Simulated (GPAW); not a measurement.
SnAs:

```
Sn As
1.0
     0.00000    2.84050    2.84050
     2.84050    0.00000    2.84050
     2.84050    2.84050    0.00000
Sn As
1 1
Direct
  0.00000 0.00000 0.00000
  0.50000 0.50000 0.50000
```

Base run:

```yaml
Program: GPAW 26.7.0
Functional: r2SCAN
Potentials_or_basis: GPAW PAW data sets (gpaw-data 1.2.1)
Cutoff: 600 eV
Basis: pw
k_mesh: 8 × 8 × 8
Occupations: fermi-dirac, width 0.05 eV
Spin: no spin polarisation
```

Its results: pressure 2.8 GPa.

Task: The run is repeated on the same cell with these changes: cutoff from 600 eV to 500 eV; k mesh from 8 × 8 × 8 to 7 × 7 × 7. What comes out?

Result: Pressure 2.3 GPa.

Caveats: the PAW data sets were made with another functional, which shifts forces and pressure a little; the cutoff is short for stress and forces, so pressures can be off by a GPa or more (some runs).

Not every run made on this cell is shown here.

Wall times with 2 atoms in the input: r2SCAN single point, 38 s on one thread of Arm Neoverse V2; r2SCAN band structure, 3.3 min on one thread of Arm Neoverse V1. Each time covers all that its run computed. The hosts were shared, so the times are rough.
